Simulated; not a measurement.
# NaTiPO5: a single-point run

Wanted: field gradients for NaTiPO5.

Method: DFT, PBE, plane-wave PAW, default files, scalar-relativistic.

## (1) The system as given

It takes space group Pnma (No. 62, orthorhombic). Conventional cell: a = 7.496 Å, b = 6.548 Å, c = 7.817 Å, α = 90.00°, β = 90.00°, γ = 90.00°. Around Na (site symmetry -1) lie 6 O at 2.26 to 2.41 Å. Ti (site symmetry m) has 6 O at 1.74 to 2.23 Å as nearest neighbours. Around P (site symmetry m) lie 4 O at 1.55 to 1.57 Å. O (site symmetry m) is surrounded by 1 P at 1.55 Å and 1 Ti at 1.93 Å. O (site symmetry m) is surrounded by 2 Ti at 1.74 to 2.23 Å and 2 Na at 2.26 Å. O (site symmetry 1) has 1 P at 1.55 Å and 1 Ti at 2.04 Å as nearest neighbours. Around O (site symmetry m) lie 1 P at 1.57 Å and 1 Ti at 2.10 Å.

Coordinates:

```cif
data_structure
_symmetry_space_group_name_H-M 'P 1'
_symmetry_Int_Tables_number 1
_cell_length_a 7.4963
_cell_length_b 6.5478
_cell_length_c 7.8170
_cell_angle_alpha 90.000
_cell_angle_beta 90.000
_cell_angle_gamma 90.000
_cell_volume 383.69
loop_
_atom_site_label
_atom_site_type_symbol
_atom_site_fract_x
_atom_site_fract_y
_atom_site_fract_z
_atom_site_occupancy
Na1 Na 0.00000 0.00000 0.00000 1
Na2 Na 0.00000 0.50000 0.00000 1
Na3 Na 0.50000 0.00000 0.50000 1
Na4 Na 0.50000 0.50000 0.50000 1
Ti1 Ti 0.16491 0.25000 0.28504 1
Ti2 Ti 0.33509 0.75000 0.78504 1
Ti3 Ti 0.66491 0.25000 0.21496 1
Ti4 Ti 0.83509 0.75000 0.71496 1
P1 P 0.12527 0.75000 0.39226 1
P2 P 0.37473 0.25000 0.89226 1
P3 P 0.62527 0.75000 0.10774 1
P4 P 0.87473 0.25000 0.60774 1
O1 O 0.05357 0.25000 0.50736 1
O2 O 0.10767 0.75000 0.82860 1
O3 O 0.13532 0.55893 0.27593 1
O4 O 0.13532 0.94107 0.27593 1
O5 O 0.21434 0.25000 0.02074 1
O6 O 0.28566 0.75000 0.52074 1
O7 O 0.36468 0.05893 0.77593 1
O8 O 0.36468 0.44107 0.77593 1
O9 O 0.39233 0.25000 0.32860 1
O10 O 0.44643 0.75000 0.00736 1
O11 O 0.55357 0.25000 0.99264 1
O12 O 0.60767 0.75000 0.67140 1
O13 O 0.63532 0.55893 0.22407 1
O14 O 0.63532 0.94107 0.22407 1
O15 O 0.71434 0.25000 0.47926 1
O16 O 0.78566 0.75000 0.97926 1
O17 O 0.86468 0.05893 0.72407 1
O18 O 0.86468 0.44107 0.72407 1
O19 O 0.89233 0.25000 0.17140 1
O20 O 0.94643 0.75000 0.49264 1
```

## (2) Running it

input.yaml

```yaml
crystal:
  lattice:
    - [7.496283, 0.0, 0.0]
    - [0.0, 6.547784, 0.0]
    - [0.0, 0.0, 7.817011]
  atoms:
    - { symbol: Na, position: [0.0, 0.0, 0.0] }
    - { symbol: Na, position: [0.0, 0.5, 0.0] }
    - { symbol: Na, position: [0.5, 0.0, 0.5] }
    - { symbol: Na, position: [0.5, 0.5, 0.5] }
    - { symbol: Ti, position: [0.164913, 0.25, 0.28504] }
    - { symbol: Ti, position: [0.335087, 0.75, 0.78504] }
    - { symbol: Ti, position: [0.664913, 0.25, 0.21496] }
    - { symbol: Ti, position: [0.835087, 0.75, 0.71496] }
    - { symbol: P, position: [0.125274, 0.75, 0.392263] }
    - { symbol: P, position: [0.374726, 0.25, 0.892263] }
    - { symbol: P, position: [0.625274, 0.75, 0.107737] }
    - { symbol: P, position: [0.874726, 0.25, 0.607737] }
    - { symbol: O, position: [0.053569, 0.25, 0.50736] }
    - { symbol: O, position: [0.107668, 0.75, 0.828602] }
    - { symbol: O, position: [0.135321, 0.558933, 0.275932] }
    - { symbol: O, position: [0.135321, 0.941067, 0.275932] }
    - { symbol: O, position: [0.214338, 0.25, 0.020741] }
    - { symbol: O, position: [0.285662, 0.75, 0.520741] }
    - { symbol: O, position: [0.364679, 0.058933, 0.775932] }
    - { symbol: O, position: [0.364679, 0.441067, 0.775932] }
    - { symbol: O, position: [0.392332, 0.25, 0.328602] }
    - { symbol: O, position: [0.446431, 0.75, 0.00736] }
    - { symbol: O, position: [0.553569, 0.25, 0.99264] }
    - { symbol: O, position: [0.607668, 0.75, 0.671398] }
    - { symbol: O, position: [0.635321, 0.558933, 0.224068] }
    - { symbol: O, position: [0.635321, 0.941067, 0.224068] }
    - { symbol: O, position: [0.714338, 0.25, 0.479259] }
    - { symbol: O, position: [0.785662, 0.75, 0.979259] }
    - { symbol: O, position: [0.864679, 0.058933, 0.724068] }
    - { symbol: O, position: [0.864679, 0.441067, 0.724068] }
    - { symbol: O, position: [0.892332, 0.25, 0.171398] }
    - { symbol: O, position: [0.946431, 0.75, 0.49264] }
kpoints:
  mp_grid: { grid: [1, 1, 1] }
scf:
  occupations: { method: fermi_dirac, width: 0.02 }
  max_iter: 60
hamiltonian:
  xc: pbe
  pseudopotentials: { kind: paw }
output:
  forces: true
  stress: true
  populations: true
  efg:
    quadrupole_moments_barn: { Na: 0.104, Ti: 0.247, O: -0.02558 }
    contact_densities: true
```

Command:

```console
> dft run input.yaml --threads 1 --pin off --max-ram 2560MiB --backend cpu --events-out ev --progress --plain --runs-dir out
```

Q: Will this input give a usable result? If not, why, and what should change?

The program finished normally. Convergence says nothing about whether the input makes sense.

In the input, kpoints.mp_grid.grid is [1, 1, 1]. Band dispersion is ignored when only one k-point is used.

To check: set kpoints.mp_grid.grid to [3, 3, 3].

Timing: of two timed runs behind this (inputs of 32 atoms), the shorter needed 4.2 s of wall time and the longer 20 s, on one thread of AMD EPYC 9R45 (Zen 5). The hosts were shared with other jobs. The program was a development build.
